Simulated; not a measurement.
# Computed Hubbard U of Th$_{2}$HN$_{3}$ under several protocols (linear response)

```
CELL_PARAMETERS angstrom
4.01971 0.00000 0.00000
-2.00986 3.48117 0.00000
0.00000 0.00000 6.17221
ATOMIC_POSITIONS crystal
H 0.00000 0.00000 0.85023
N 0.66667 0.33333 0.64880
N 0.33333 0.66667 0.35482
N 0.00000 0.00000 0.01783
Th 0.66667 0.33333 0.25027
Th 0.33333 0.66667 0.72805
```

Plane waves and PAW, scalar-relativistic (no spin–orbit coupling), 6×6×4 k-mesh, space group P3m1; spin: none. U acts on the Th 5f shell and is computed by perturbation theory on the q mesh given, once or until it repeats.

(1) What U results, and how much does the protocol matter?

Results:

(1) 
| functional | mode | start | q mesh | projectors | cutoff (eV) | U (eV) | occupation in the last response cycle | gap with U |
| --- | --- | --- | --- | --- | --- | --- | --- | --- |
| PBE | one shot | U = 0 | 2×2×2 | all electron orthogonalised atomic | 420 | Th 5f: 2.56, Th 5f: 2.48 | Th 5f: 0.68, Th 5f: 0.73 | 1.53 eV |
| PBE | self-consistent | U = 0 | 2×2×2 | all electron orthogonalised atomic | 420 | Th 5f: 2.32, Th 5f: 2.27 | Th 5f: 0.56, Th 5f: 0.60 | 1.54 eV |
| PBE | one shot | U = 0 | 3×3×2 | all electron orthogonalised atomic | 420 | Th 5f: 2.56, Th 5f: 2.48 | Th 5f: 0.68, Th 5f: 0.73 | 1.53 eV |
| PBEsol | self-consistent | U = 0 | 2×2×2 | all electron orthogonalised atomic | 420 | Th 5f: 2.31, Th 5f: 2.26 | Th 5f: 0.56, Th 5f: 0.60 | 1.45 eV |
| PBE | one shot | U = 0 | 2×2×2 | atomic | 420 | Th 5f: 1.40, Th 5f: 1.37 | Th 5f: 1.33, Th 5f: 1.41 | 1.53 eV |

U is the difference of the inverse responses of the shell's occupation to a shift of its level, χ0⁻¹ − χ⁻¹. For the run that gives 1.40 eV: 1/(-0.3565) − 1/(-0.2374) = -2.81 + 4.21 = 1.40 eV. χ0 is the response at fixed potentials; the self-consistent χ is smaller in size, because the electrons' repulsion opposes the change. With all else alike, changing the q mesh from 2×2×2 to 3×3×2 leaves U on Th 5f (first site) the same to 0.01 eV; changing the projectors from all electron orthogonalised atomic to atomic moves U on Th 5f (first site) by -1.16 eV; changing the functional from PBE to PBEsol moves U on Th 5f (first site) by -0.01 eV; changing the mode from one shot to self-consistent moves U on Th 5f (first site) by -0.24 eV. The values for Th 5f spread over 1.2 eV, so a U holds for its own projectors and protocol alone.

Caveats: its cell was relaxed in this study with PBE, without a dispersion term; the structure was taken from the Materials Project database, whose cells are computed, and wasn't matched to a measured crystal.

Time and hardware: 5 timed runs behind this (inputs of 6 atoms) needed 22 to 81 s of wall time each (median 41 s), on 8 threads of Arm Neoverse V1. Launch command: `dft run input.yaml --threads 8 --pin off --max-ram 12288MiB --backend cpu --events-out ev --progress --plain --runs-dir out`. The hosts were shared with other jobs. The program was a development build.
